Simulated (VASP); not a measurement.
Set up this calculation in VASP 6.6.1, as the native input.

| Property | Result |
| --- | --- |
| Task | single point |
| Functional | PBE |
| Potentials or basis | VASP PAW PBE potentials, release 64 (W_sv, Cd, Sr_sv, O) |
| Cutoff | 520 eV |
| k mesh | 6 × 6 × 6 |
| Occupations | fermi-dirac, width 0.05 eV |
| Spin | no spin polarisation |
| Further INCAR settings | ALGO = Normal; EDIFF = 1e-07; NBANDS = 52 |

The structure of Sr2CdWO6 lies in POSCAR:

```
Sr2CdWO6
1.0
    0.0000000000      4.1774740000      4.1774740000
    4.1774740000      0.0000000000      4.1774740000
    4.1774740000      4.1774740000      0.0000000000
W Cd Sr O
1 1 2 6
Direct
    0.0000000000      0.0000000000      0.0000000000
    0.5000000000      0.5000000000      0.5000000000
    0.7500000000      0.7500000000      0.7500000000
    0.2500000000      0.2500000000      0.2500000000
    0.2323580000      0.7676420000      0.7676420000
    0.2323580000      0.7676420000      0.2323580000
    0.7676420000      0.2323580000      0.2323580000
    0.7676420000      0.7676420000      0.2323580000
    0.2323580000      0.2323580000      0.7676420000
    0.7676420000      0.2323580000      0.7676420000
```

The cell comes from a database or a generator and needn't be the stable form of this composition.

The input as run:

INCAR

```
PREC = Accurate
ENCUT = 520
EDIFF = 1E-7
ISMEAR = -1
SIGMA = 0.05
LREAL = False
LASPH = True
NELM = 60
ALGO = Normal
ISIF = 2
LWAVE = False
LCHARG = True
GGA = PE
LELF = True
LVHAR = True
NBANDS = 52
```

KPOINTS

```
Automatic mesh
0
Gamma
  6 6 6
```

Potentials or basis: VASP PAW PBE potentials, release 64 (W_sv, Cd, Sr_sv, O).

The run is started by

```bash
$ cat potpaw_PBE.64/W_sv/POTCAR potpaw_PBE.64/Cd/POTCAR potpaw_PBE.64/Sr_sv/POTCAR potpaw_PBE.64/O/POTCAR > POTCAR
$ mpirun -np 1 vasp_std > vasp.out
```

It gave:

The pressure is -2.1 GPa, the largest force is 0.439 eV/Å and the band gap on the k mesh is 2.98 eV, indirect (least direct gap 3.11 eV).

Caveat: spin-orbit coupling is left out, which moves the levels of the heavy elements.

It took 6.4 min on 1 thread of AMD EPYC 7R43 64-Core Processor (Zen 3) (shared host), peak memory 0.34 GiB.
